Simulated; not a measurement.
**TiCdO3: one geometry, two states**

An SCF can end in more than one state. Here TiCdO3, a database structure at a slightly changed volume, is run from each state found earlier: which lies lowest, and what else changes?

Method: DFT, r2SCAN, plane waves, PAW.

**1. Geometry**

The structure is cubic, space group Pm-3m (No. 221). The conventional cell has a = 3.797 Å, b = 3.797 Å, c = 3.797 Å, α = 90.00°, β = 90.00°, γ = 90.00°. Cd (site symmetry m-3m) has 6 O at 1.90 Å as nearest neighbours. Ti (site symmetry m-3m) is surrounded by 12 O at 2.68 Å. O (site symmetry 4/mmm) is surrounded by 2 Cd at 1.90 Å and 4 Ti at 2.68 Å.

Structure file:

```
Cd Ti O
1.0
     7.59302    0.00000    0.00000
     0.00000    3.79651    0.00000
     0.00000    0.00000    3.79651
Cd Ti O
2 2 6
Direct
  0.00000 0.00000 0.00000
  0.50000 0.00000 0.00000
  0.25000 0.50000 0.50000
  0.75000 0.50000 0.50000
  0.00000 0.00000 0.50000
  0.50000 0.00000 0.50000
  0.25000 0.00000 0.00000
  0.75000 0.00000 0.00000
  0.00000 0.50000 0.00000
  0.50000 0.50000 0.00000
```

The states: A, Ti3 up, Ti4 down (collinear spin); B, Ti3 up, Ti4 up (collinear spin). Each run reads its own saved solution as saved_state.

**2. State A: the run**

input.yaml reads:

```yaml
crystal:
  lattice:
    - [7.59301596, 0.0, 0.0]
    - [0.0, 3.79650798, 0.0]
    - [0.0, 0.0, 3.79650798]
  atoms:
    - { symbol: Cd, position: [0.0, 0.0, 0.0] }
    - { symbol: Cd, position: [0.5, 0.0, 0.0] }
    - { symbol: Ti, position: [0.25, 0.5, 0.5], spin: 1.0 }
    - { symbol: Ti, position: [0.75, 0.5, 0.5], spin: -1.0 }
    - { symbol: O, position: [0.0, 0.0, 0.5] }
    - { symbol: O, position: [0.5, 0.0, 0.5] }
    - { symbol: O, position: [0.25, 0.0, 0.0] }
    - { symbol: O, position: [0.75, 0.0, 0.0] }
    - { symbol: O, position: [0.0, 0.5, 0.0] }
    - { symbol: O, position: [0.5, 0.5, 0.0] }
kpoints:
  mp_grid: { grid: [3, 5, 5], shift: [0.5, 0.5, 0.5] }
magnetization:
  spin_polarized: true
scf:
  occupations: { method: fermi_dirac, width: 0.0396 }
  lower_state_search: "off"
  max_iter: 200
hamiltonian:
  pseudopotentials: { kind: paw }
  xc: r2scan
basis:
  ecutwfc: 500
  fft_grid_basis: typed
output:
  forces: true
  stress: true
  eigenvalues: true
  bader: true
  populations: true
  elf: true
  write_potential: true
  volumetric_format: npy
  dos:
    e_range: [-12, 8]
    de: 0.05
    projected: { site_lists: { Cd: [Cd], O: [O], Ti: [Ti] } }
checkpoint:
  read: saved_state
```

The log of the run, shortened:

```text
Warning: RAYON_NUM_THREADS=2 ignored (pool sized by the plan → 2); use --threads N
[...]
Pseudopotentials: kind: paw
Pseudopotential: Cd, paw, valence charge 20, recommended cutoff 500 eV (meta_gga), Cd.paw
Pseudopotential: Ti, paw, valence charge 12, recommended cutoff 500 eV (meta_gga), Ti.paw
Pseudopotential: O, paw, valence charge 6, recommended cutoff 500 eV (meta_gga), O.paw
Functional definition: r2SCAN
[...]
Crystal: 10 atoms, lattice volume = 109.442 Å³
Basis set: ecut = 500 eV, 2763 PW (Γ), exchange–correlation on 240×120×120 points (64 copies of the dense FFT grid, shifted against one another)
Bands: 62, of which v1, the nominal top of the filled ones, is band 50 counted from 1 (49 counted from 0)
Symmetry: 16 space group operations
Space group: P4/mmm (ITA 123), of the structure as read, at distance tolerance 4.8e-5 Å
Magnetic group: BNS 123.348 (UNI 1008), of the structure as read, at distance tolerance 4.8e-5 Å
k-points: 12 of 75
[...]
Starting moments: Σ|m| = 2 μB on 2 of 10 sites; this step starts from the density that it was given
[...]
the translation (0.5, 0, 0) carries every atom to within crystal.symmetry.tolerance of an atom of its element with the starting moment reversed, but both spin channels are solved: the run starts from a saved state that isn't shown to keep it, or this solve from the single point that its [...]
  atom   3  Ti     0.00000000     0.00000000     0.00000000
  atom   4  Ti     0.00000000     0.00000000     0.00000000
  atom   5  O      0.00000205    -0.00000000     0.00000000
  atom   6  O     -0.00000205     0.00000000     0.00000000
  atom   7  O      0.00000000     0.00000000     0.00000000
  atom   8  O     -0.00000000     0.00000000     0.00000000
[...]
--- Stress (GPa, compression-positive) ---
       40.610977       0.000000       0.000000
        0.000000      33.341553       0.000000
        0.000000       0.000000      33.341553
  P = ⅓ Tr σ = 35.7647 GPa (357.647 kbar)
--- Band table (eV; the first three rows and the last of 24) ---
[...]
--- Löwdin populations: 10 sites ---
  site symbol       q [e]    m [muB]
     0     Cd     18.0484     0.0000
     1     Cd     18.0484     0.0000
     2     Ti     10.6819     1.5249
     3     Ti     10.6819    -1.5249
     4      O      6.9920     0.0000
     5      O      6.9920     0.0000
     6      O      7.0110    -0.0249
     7      O      7.0110     0.0249
     8      O      6.9920     0.0000
     9      O      6.9920     0.0000
  spilling = 0.005494 (of n_electrons = 100.000000)
--- Bader charges: 10 sites ---
  site symbol  charge [e]  shift [e]    m [muB]
     0     Cd      1.6861     0.0158     0.0000
     1     Cd      1.6860     0.0158     0.0000
     2     Ti      1.8152     0.0020     1.4502
     3     Ti      1.8152     0.0020    -1.4502
     4      O     -1.1618     0.0059     0.0000
     5      O     -1.1617     0.0059     0.0000
     6      O     -1.1777     0.0059     0.0035
     7      O     -1.1778     0.0059    -0.0036
     8      O     -1.1617     0.0059     0.0000
     9      O     -1.1617     0.0059     0.0000
  estimated error of the sums over rays = 3.5e-4 e
```

Wall time 4.9 min (2 threads of an Arm CPU, shared host); peak memory 1.1 GiB.

**3. State A: levels and charges**

States per cell by energy window, from dos.tsv and pdos.tsv (tetrahedra; eV from the Fermi level):

```
from    to  total    up  down  Cd d   O p  Ti d
-8.0  -7.0   1.42  0.71  0.71  0.48  0.75  0.01
-7.0  -6.0   2.90  1.45  1.45  0.20  2.38  0.07
-6.0  -5.0   0.34  0.17  0.17  0.04  0.26  0.01
-5.0  -4.0   6.80  3.40  3.40  0.88  4.92  0.29
-4.0  -3.0   8.99  4.50  4.50  1.06  6.83  0.74
-3.0  -2.0  10.25  5.12  5.12  0.75  8.66  0.59
-2.0  -1.0   1.62  0.81  0.81  0.16  1.18  0.22
-1.0   0.0   4.04  2.02  2.02  0.37  1.29  2.22
 0.0   1.0   3.28  1.63  1.63  0.48  1.40  1.29
 1.0   2.0   7.26  3.62  3.62  0.32  1.25  5.53
 2.0   3.0   8.30  4.15  4.15  0.04  0.79  7.35
 3.0   4.0   1.58  0.79  0.79  0.00  0.09  1.31
```

By element, from the tables in the log (a charge is positive for electrons lost): Löwdin charges also hold the electrons that the projection spills.

```
element  atoms  Bader charge (e)  Bader volume (Å³)  Löwdin charge (e)  Bader moment, size (μB)
     Cd      2             +1.69                8.7              +1.95                     0.00
     Ti      2             +1.82               11.8              +1.32                     1.45
      O      6    -1.18 to -1.16               11.4     -1.01 to -0.99                     0.00
```

Löwdin charges rest on a small set of atomic orbitals that misses 0.5 % of the electrons, so they need not add up to the cell's charge and can differ from Bader's even in sign.

The main site moments: Ti3 up, Ti4 down.

**4. State B: the run**

input.yaml: that of step 2 with these lines changed.

```diff
@@ -8,4 +8,4 @@
     - { symbol: Cd, position: [0.5, 0.0, 0.0] }
-    - { symbol: Ti, position: [0.25, 0.5, 0.5], spin: 1.0 }
-    - { symbol: Ti, position: [0.75, 0.5, 0.5], spin: -1.0 }
+    - { symbol: Ti, position: [0.25, 0.5, 0.5] }
+    - { symbol: Ti, position: [0.75, 0.5, 0.5] }
     - { symbol: O, position: [0.0, 0.0, 0.5] }
@@ -18,2 +18,11 @@
   mp_grid: { grid: [3, 5, 5], shift: [0.5, 0.5, 0.5] }
+  band_path:
+    path:
+      - [0.0, 0.0, 0.0]
+      - [0.0, 0.5, 0.0]
+      - [1.0, 0.5, 0.0]
+      - [0.0, 0.0, 0.0]
+      - [1.0, 0.5, 0.5]
+      - [0.0, 0.5, 0.0]
+    npoints: 10
 magnetization:
```

The log of the run, shortened:

```text
Warning: RAYON_NUM_THREADS=2 ignored (pool sized by the plan → 2); use --threads N
band count auto-derived: 62 (N_el = 100.0; filled up to band 50; 60 by the electrons, moments and atoms)
[...]
[... 5 set-up lines as earlier in the session ...]
[...]
Crystal: 10 atoms, lattice volume = 109.442 Å³
Basis set: ecut = 500 eV, 2763 PW (Γ), exchange–correlation on 240×120×120 points (64 copies of the dense FFT grid, shifted against one another)
Bands: 62, of which v1, the nominal top of the filled ones, is band 50 counted from 1 (49 counted from 0)
Symmetry: 32 space group operations
[...]
--- Löwdin populations: 10 sites ---
  site symbol       q [e]    m [muB]
     0     Cd     18.0502    -0.0141
     1     Cd     18.0502    -0.0141
     2     Ti     10.6871     1.5804
     3     Ti     10.6871     1.5804
     4      O      6.9865    -0.0405
     5      O      6.9865    -0.0405
     6      O      7.0162    -0.0535
     7      O      7.0162    -0.0535
     8      O      6.9865    -0.0405
     9      O      6.9865    -0.0405
  spilling = 0.005471 (of n_electrons = 100.000000)
--- Bader charges: 10 sites ---
  site symbol  charge [e]  shift [e]    m [muB]
     0     Cd      1.6843     0.0158    -0.0177
     1     Cd      1.6843     0.0158    -0.0177
     2     Ti      1.8111     0.0020     1.4934
     3     Ti      1.8110     0.0020     1.4934
     4      O     -1.1542     0.0060    -0.0076
     5      O     -1.1542     0.0060    -0.0076
     6      O     -1.1870     0.0058    -0.0190
     7      O     -1.1869     0.0058    -0.0190
     8      O     -1.1542     0.0060    -0.0076
     9      O     -1.1542     0.0060    -0.0076
  estimated error of the sums over rays = 3.8e-4 e
```

Wall time 84 s (2 threads of an Arm CPU, shared host); peak memory 0.87 GiB.

**5. State B: levels and charges**

Counts of states in windows (eV from the Fermi level; tetrahedra), total and projected:

```
from    to  total    up  down  Cd d   O p  Ti d
-8.0  -7.0   1.43  0.72  0.71  0.48  0.76  0.01
-7.0  -6.0   2.92  1.44  1.48  0.20  2.39  0.07
-6.0  -5.0   0.35  0.18  0.17  0.05  0.26  0.01
-5.0  -4.0   7.06  3.85  3.21  0.91  5.12  0.32
-4.0  -3.0   8.94  4.17  4.75  1.05  6.79  0.71
-3.0  -2.0  10.07  5.02  5.05  0.74  8.52  0.57
-2.0  -1.0   1.54  0.80  0.74  0.18  1.15  0.16
-1.0   0.0   4.22  3.44  0.78  0.37  1.26  2.44
 0.0   1.0   3.20  2.38  0.81  0.44  1.33  1.32
 1.0   2.0   8.62  6.28  2.35  0.35  1.50  6.59
 2.0   3.0   7.28  0.03  7.27  0.03  0.62  6.53
```

Gathered by element (positive charge: electrons given up): Löwdin charges also hold the electrons that the projection spills.

```
element  atoms  Bader charge (e)  Bader volume (Å³)  Löwdin charge (e)  Bader moment, size (μB)
     Cd      2             +1.68                8.7              +1.95                     0.02
     Ti      2             +1.81               11.8              +1.31                     1.49
      O      6    -1.19 to -1.15       11.4 to 11.5     -1.02 to -0.99             0.01 to 0.02
```

The Löwdin projection spills 0.5 % of the electrons and depends on the orbitals chosen; where it disagrees with Bader's partition, neither is an observable.

The main site moments: Ti3 up, Ti4 up.

**6. The states side by side**

```
state  free energy (meV/atom)  largest site moment (μB)  size of the net moment (μB/cell)  gap (eV)  pressure (GPa)  largest force (eV/Å)  SCF cycles
    A                     5.0                      1.35                              0.00     metal            35.8                  0.00          64
    B                     0.0                      1.39                              2.88     metal            35.8                  0.00          12
```

State B lies lowest, 5.0 meV per atom under state A. Every run converged, so convergence alone does not show that a state is the lowest.

Limits of this run: the k mesh is coarse for a cell without a gap.
